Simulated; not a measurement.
Molecular dynamics on a 1×2×2 supercell (20 atoms) of ZnO2H2 (P-3m1), relaxed with r2SCAN+rVV10. Forces come from PBE in a PAW code: constant energy and volume (NVE), velocities drawn at 300 K, steps of 1 fs. Classical nuclei, no spin polarisation; a few dozen steps show the first response, not equilibrium.

```yaml
crystal:
  lattice:
    - [2.7488168826, -1.5872428777, 0.0393579027]
    - [5.4976337653, 3.1744857554, 0.0787158055]
    - [-0.1292794942, 0.0, 9.0478004196]
  atoms:
    - { symbol: Zn, position: [1.0720654, -0.0360327, 0.0] }
    - { symbol: H, position: [0.7387365537, 0.2973028768, 0.2207148798] }
    - { symbol: H, position: [0.4053942463, 0.1306317232, 0.2792851202] }
    - { symbol: O, position: [0.7387442978, 0.2973067489, 0.1141052338] }
    - { symbol: O, position: [0.4053865022, 0.1306278511, 0.3858947662] }
    - { symbol: Zn, position: [1.0720654, -0.0360327, 0.5] }
    - { symbol: H, position: [0.7387365537, 0.2973028768, 0.7207148798] }
    - { symbol: H, position: [0.4053942463, 0.1306317232, 0.7792851202] }
    - { symbol: O, position: [0.7387442978, 0.2973067489, 0.6141052338] }
    - { symbol: O, position: [0.4053865022, 0.1306278511, 0.8858947662] }
    - { symbol: Zn, position: [1.0720654, 0.4639673, 0.0] }
    - { symbol: H, position: [0.7387365537, 0.7973028768, 0.2207148798] }
    - { symbol: H, position: [0.4053942463, 0.6306317232, 0.2792851202] }
    - { symbol: O, position: [0.7387442978, 0.7973067489, 0.1141052338] }
    - { symbol: O, position: [0.4053865022, 0.6306278511, 0.3858947662] }
    - { symbol: Zn, position: [1.0720654, 0.4639673, 0.5] }
    - { symbol: H, position: [0.7387365537, 0.7973028768, 0.7207148798] }
    - { symbol: H, position: [0.4053942463, 0.6306317232, 0.7792851202] }
    - { symbol: O, position: [0.7387442978, 0.7973067489, 0.6141052338] }
    - { symbol: O, position: [0.4053865022, 0.6306278511, 0.8858947662] }
kpoints:
  mp_grid: { grid: [6, 6, 2] }
hamiltonian:
  xc: pbe
scf:
  occupations: { method: fermi_dirac, width: 0.026 }
md:
  ensemble: nve
  temperature: 300
  timestep: 1.0
  n_steps: 30
  initial_velocities: maxwell_boltzmann
  seed: 5156
```

Command: `dft run input.yaml --threads 4 --pin off --max-ram 4608MiB --backend cpu --events-out ev --progress --plain --runs-dir out`. It ended after 7.6 min on 4 threads of Arm Neoverse N1 (shared host); peak host memory 0.86 GiB.

```csv
step,t (fs),T (K),free energy F from step 0 (meV/atom),kinetic energy (meV/atom),largest force (eV/Å)
0,0,300,0.0,36.8,0.35
1,1,264,5.0,32.4,1.81
2,2,218,11.3,26.7,2.77
3,3,220,10.7,27.0,2.98
4,4,242,7.6,29.7,2.44
5,5,235,8.3,28.9,1.59
6,6,191,14.1,23.4,2.11
7,7,154,19.2,18.9,3.45
8,8,174,16.2,21.4,2.98
9,9,195,12.9,24.0,0.88
10,10,156,18.3,19.2,2.17
11,11,114,24.0,14.1,2.85
12,12,125,22.3,15.4,3.11
13,13,154,18.4,18.9,2.61
14,14,157,18.0,19.2,1.69
15,15,129,21.8,15.8,2.14
16,16,110,24.6,13.5,3.35
17,17,142,20.0,17.5,3.03
18,18,173,15.6,21.3,0.96
19,19,144,19.8,17.7,2.19
20,20,110,24.6,13.5,2.79
21,21,122,22.7,14.9,3.08
22,22,147,19.2,18.1,2.64
23,23,149,19.1,18.3,1.69
24,24,124,22.3,15.3,2.12
25,25,108,24.7,13.3,3.08
26,26,137,20.8,16.8,3.12
27,27,169,16.2,20.8,1.25
28,28,149,19.2,18.3,2.67
29,29,125,22.7,15.3,2.80
```

The temperature starts at 300 K, is lowest at step 25 (108 K, 25 fs) and ends at 125 K. The atoms start on their lattice sites with kinetic energy alone, so much of it first passes into potential energy. The conserved energy stays within 1.28 meV an atom. By the last step the atoms have moved 0.13 Å in the root mean square, the drift of the whole cell taken out, 0.33 Å at most. The job's limit cut the run after 29 of 30 steps.

Positions (Å) and forces (eV/Å) at step 29:
```
Zn   2.835  -1.780   0.073    -0.481  -0.427  -0.138
H    3.823  -0.257   2.097     0.143  -0.012   2.471
H    1.682  -0.285   2.539     0.447   0.115   1.253
O    3.669  -0.264   1.184    -0.230   0.318  -2.776
O    1.770  -0.196   3.535    -0.433  -0.190  -1.695
Zn   2.638  -1.774   4.498    -0.063  -0.607   0.515
H    3.409  -0.151   6.596     0.089   0.069   0.805
H    1.750  -0.153   7.117    -0.181   0.087  -1.079
O    3.533  -0.336   5.669     0.302   0.253  -0.992
O    1.766  -0.238   8.066     0.172   0.042   1.017
Zn   5.472  -0.226   0.079     0.281   0.422  -0.021
H    6.060   1.485   2.056     0.255  -0.228   0.277
H    4.458   1.363   2.530     0.002   0.139   2.056
O    6.369   1.374   1.143     0.039  -0.059   0.009
O    4.582   1.349   3.549    -0.367  -0.144  -2.268
Zn   5.425  -0.284   4.588     0.261   0.364   0.376
H    6.369   1.354   6.580     0.002  -0.104   0.112
H    4.581   1.429   7.158     0.089  -0.053  -1.911
O    6.312   1.280   5.616    -0.085   0.189  -0.010
O    4.463   1.422   8.087    -0.239  -0.175   1.998
```
